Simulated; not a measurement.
**Sn5O6: O-17 NMR of the central transition**

Cell: a computed structure from the Materials Project (it need not be an observed phase), taken as it stands.

Space group P2_1/c (No. 14); a = 13.8456, b = 4.8943, c = 5.7992 Å, β = 91.76°.

| site | Wyckoff | site symmetry | x | y | z |
| --- | --- | --- | --- | --- | --- |
| Sn1 | 4e | 1 | 0.0970 | 0.9989 | 0.1771 |
| Sn2 | 4e | 1 | 0.3090 | 0.9999 | 0.6550 |
| Sn8 | 2b | -1 | 0.5000 | 0.5000 | 0.5000 |
| O11 | 4e | 1 | 0.3643 | 0.1792 | 0.9645 |
| O14 | 4e | 1 | 0.5565 | 0.1979 | 0.2905 |
| O16 | 4e | 1 | 0.9584 | 0.3164 | 0.6284 |

One atom of each set is listed.

All values are calculated (DFT, r2SCAN, plane waves and PAW (field gradients read without the response of the frozen cores, which leaves them typically 4 to 6 % off), scalar-relativistic, 500 eV cutoff, Γ-centred 3×6×5 k-points, Fermi–Dirac smearing 0.05 eV), not measured.

O-17 has I = 5/2 and Q = -25.58 mb (Pyykkö 2018); at 14.1 T its Larmor frequency is ν₀ = 81.4 MHz. Only the quadrupole interaction is simulated: positions count from each site's isotropic chemical shift, and J coupling is left out, as are shift anisotropy and dipolar coupling, which fast spinning averages.

**Question.** Give C_Q, η, the quadrupolar product P_Q = |C_Q|(1 + η²/3)^½, the second-order isotropic shift and the breadth of the pattern (fast magic-angle spinning) for each O site.

**Answer.** 

```csv
site,first shell,C_Q (MHz),η,P_Q (MHz),δ_QIS (ppm),breadth (kHz)
O11,3 Sn at 2.08–2.12 Å,5.39,0.19,5.42,-26.6,4.88
O14,3 Sn at 2.08–2.11 Å,5.85,0.25,5.91,-31.6,5.86
O16,3 Sn at 2.07–2.13 Å,4.48,0.11,4.49,-18.2,3.28
```

δ_QIS = −(ν_Q²/30ν₀²)[I(I+1) − 3/4](1 + η²/3) × 10⁶ ppm with ν_Q = 3|C_Q|/[2I(2I−1)]; it falls as 1/B₀² in ppm, and the breadth as 1/B₀ in kHz.

At O11, O14 and O16 V_zz stands upright on the plane through its three neighbours (within 3°) in each case.

Without spin–orbit coupling (the program notes it for Sn) the gradients can shift by some per cent, and by up to a factor of two, as the program warns.

Timing: the run behind this (22 atoms in its input) took 82 s of wall time on one thread of AMD EPYC 9R45 (Zen 5), with a peak memory of 2.1 GiB. The command was `dft run input.yaml --threads 1 --pin off --max-ram 3072MiB --backend cpu --events-out ev --progress --plain --runs-dir out`. The host was shared, so the time is rough. The program was a development build.
